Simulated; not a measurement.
The system is SiO2.

```
Si O
1.0
    -2.47729    2.47729    3.65567
     2.47729   -2.47729    3.65567
     2.47729    2.47729   -3.65567
Si O
2 4
Cartesian
  0.0000 2.4773 1.8278
  0.0000 0.0000 0.0000
  -0.4795 3.7159 0.9139
  -1.2386 1.9978 2.7418
  1.2386 2.9568 2.7418
  0.4795 1.2386 0.9139
```

The cell comes from a database or a generator and needn't be the stable form of this composition.

| Item | Value |
| --- | --- |
| Program | unnamed code |
| Task | relaxation of cell and atoms |
| Functional | PBE |
| Dispersion | D3(BJ) |
| Potentials or basis | built-in PAW |
| Cutoff | 420 eV (not typed: the program's choice for these potentials) |
| k mesh | 8 × 8 × 8 |
| Occupations | fermi-dirac, width 0.05 eV |
| Spin | no spin polarisation |

At the start: volume 14.96 Å³/atom.

Where does the relaxation end?

It ends after 9 steps and the volume is 14.68 Å³/atom (-1.9 %); space group I-42d (No. 122, to 0.05 Å).

The path:
```
step  energy change (eV)  largest force (eV/Å)  volume (Å³)
   1              0.0000                0.2763        89.74
   2             -0.0096                0.1835        90.40
   3             -0.0140                0.0659        91.06
   4             -0.0180                0.0523        90.63
   5             -0.0318                0.0240        88.25
   6             -0.0317                0.0003        88.33
   7             -0.0277                0.0003        88.33
   8             -0.0288                0.0001        88.05
   9             -0.0278                0.0001        88.05
```

Final structure:
```cif
data_structure
_symmetry_space_group_name_H-M 'P 1'
_symmetry_Int_Tables_number 1
_cell_length_a 5.0454
_cell_length_b 5.0454
_cell_length_c 5.0454
_cell_angle_alpha 121.903
_cell_angle_beta 121.903
_cell_angle_gamma 86.735
_cell_volume 88.05
loop_
_atom_site_label
_atom_site_type_symbol
_atom_site_fract_x
_atom_site_fract_y
_atom_site_fract_z
_atom_site_occupancy
Si1 Si 0.75000 0.25000 0.50000 1
Si2 Si 0.00000 0.00000 0.00000 1
O1 O 0.87500 0.01284 0.63784 1
O2 O 0.76284 0.12500 0.13784 1
O3 O 0.98716 0.62500 0.86216 1
O4 O 0.37500 0.23716 0.36216 1
```

Caveat: the plane-wave basis is chosen anew once the cell has moved, so the energies of steps on either side of that aren't comparable; the pressure holds a Pulay correction of +0.5 GPa for the finite cutoff.

Cost: the PBE+D3(BJ) cell relaxation behind this (6 atoms in its input) took 49 s (wall time) on 2 threads of Arm Neoverse V2, with a peak memory of 0.39 GiB. The command was `dft run input.yaml --threads 2 --pin off --max-ram 5632MiB --backend cpu --events-out ev --progress --plain --runs-dir out`. The host was shared, so the time is rough. The program was a development build.
